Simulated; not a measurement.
**Where the states of InRh lie**

```cif
data_structure
_symmetry_space_group_name_H-M 'Pm-3m'
_symmetry_Int_Tables_number 221
_cell_length_a 3.1960
_cell_length_b 3.1960
_cell_length_c 3.1960
_cell_angle_alpha 90.000
_cell_angle_beta 90.000
_cell_angle_gamma 90.000
_cell_volume 32.65
loop_
_atom_site_label
_atom_site_type_symbol
_atom_site_symmetry_multiplicity
_atom_site_Wyckoff_symbol
_atom_site_fract_x
_atom_site_fract_y
_atom_site_fract_z
_atom_site_occupancy
In1 In 1 b 0.50000 0.50000 0.50000 1
Rh1 Rh 1 a 0.00000 0.00000 0.00000 1
```

The runs use the primitive cell with vectors (3.196, 0.000, 0.000), (0.000, 3.196, 0.000), (0.000, 0.000, 3.196) Å, to which the k mesh refers.

The geometry is COD entry 1539275, unchecked; take it as a test cell.

No spin–orbit coupling, which matters for the heavy atoms here.

Method: DFT, PBE, all-electron LAPW, scalar-relativistic.

Settings: a Γ-centred 13×13×13 k mesh, Fermi–Dirac smearing of 0.03 eV, basis error target 0.25 meV/atom, no spin polarisation.

States per eV and cell, averaged over 0.6 eV, from -9.4 to 5.4 eV, with energies (bin centres) from the Fermi level; empty bins are left out. The partial columns, the largest 3 alone, are projections on Löwdin-orthogonalised atomic shells (those that the program's projection atoms carry: the occupied ones and, for some elements, an empty d or f shell; other empty shells have no column), summed over atoms of an element. Weights on diffuse s and p shells depend on that basis and aren't pure angular character.

```tsv
E (eV)	total	Rh 4d	In 5p	In 5s
-9.2	0.21	0.00	0.06	0.08
-8.6	0.27	0.01	0.08	0.11
-8.0	0.35	0.02	0.11	0.15
-7.4	0.47	0.05	0.14	0.21
-6.8	0.81	0.17	0.18	0.40
-6.2	0.75	0.31	0.13	0.29
-5.6	0.36	0.15	0.11	0.08
-5.0	0.36	0.13	0.15	0.04
-4.4	1.26	0.67	0.46	0.05
-3.8	1.84	1.16	0.53	0.06
-3.2	2.86	2.39	0.40	0.01
-2.6	2.90	2.47	0.36	0.01
-2.0	3.07	2.81	0.18	0.01
-1.4	3.17	2.91	0.16	0.01
-0.8	0.67	0.54	0.10	0.01
-0.2	0.67	0.46	0.15	0.01
0.4	1.14	0.67	0.32	0.07
1.0	0.77	0.32	0.28	0.11
1.6	0.54	0.17	0.24	0.09
2.2	0.46	0.11	0.21	0.10
2.8	0.59	0.12	0.21	0.19
3.4	0.86	0.17	0.22	0.34
4.0	0.84	0.11	0.26	0.23
4.6	0.88	0.09	0.35	0.15
5.2	0.81	0.07	0.39	0.10
```

**Question.** Which of the resolved shells contributes most within 0.3 eV of the Fermi level?

**Answer.** Rh 4d, with 68 % of all states there; In 5p follows with 23 %.

**Question.** Where is the centre of the filled Rh 4d states between -14 eV and the top of the filled states?

**Answer.** -2.60 eV from the Fermi level.

Time and hardware: the run behind this (2 atoms in its input) took 67 s (wall time) on one thread (processor not recorded). The program was a development build.
